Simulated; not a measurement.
The system is NiPt.

```
Pt Ni
1.0
     1.35360    0.78150    4.22965
    -1.35360    0.78150    4.22965
     0.00000   -1.56300    4.22965
Pt Ni
1 1
Cartesian
  0.0000 0.0000 6.3445
  0.0000 0.0000 0.0000
```

The cell comes from a database or a generator and needn't be the stable form of this composition.

Base run:

* Program: an electronic-structure code
* Functional: PBEsol
* Potentials or basis: all-electron LAPW, scalar-relativistic
* Cutoff: 289 eV
* Density cutoff: 1156 eV
* Basis error allowed: 0.001 eV/atom
* k mesh: 11 × 11 × 11
* Occupations: fermi-dirac, width 0.05 eV
* Spin: collinear spin, ferromagnetic start
* Starting moments: [0.0, 1.0] μB
* Hubbard terms: Ni d U = 4 eV, Pt d U = 4 eV

Its results: band gap on the k mesh none (metal or under the smearing width); pressure -0.2 GPa; net moment 1.18 μB per cell; site moments Pt +0.16; Ni +1.07 μB.

Task: The run is repeated on the same cell with these changes: hubbard terms from Ni d U = 4 eV, Pt d U = 4 eV to Ni d U = 2 eV, Pt d U = 2 eV. What comes out?

Result: Band gap on the k mesh none (metal or under the smearing width); pressure -4.2 GPa; net moment 1.08 μB per cell; site moments Pt +0.19; Ni +0.94 μB.

Caveats: the magnetic state may not be the lowest; U is the effective U less J, on atomic orbitals that reach past the spheres; the U is typed as a test and isn't derived for this compound.

Not every run made on this cell is shown here.

Of two timed runs behind this (inputs of 2 atoms), the shorter took 2.5 min of wall time and the longer 2.6 min, on 2 threads of Arm Neoverse V1. Launch command: `dft run input.yaml --threads 2 --pin off --max-ram 6144MiB --backend cpu --events-out ev --progress --plain --runs-dir out`. The hosts were shared with other jobs. The program was a development build.
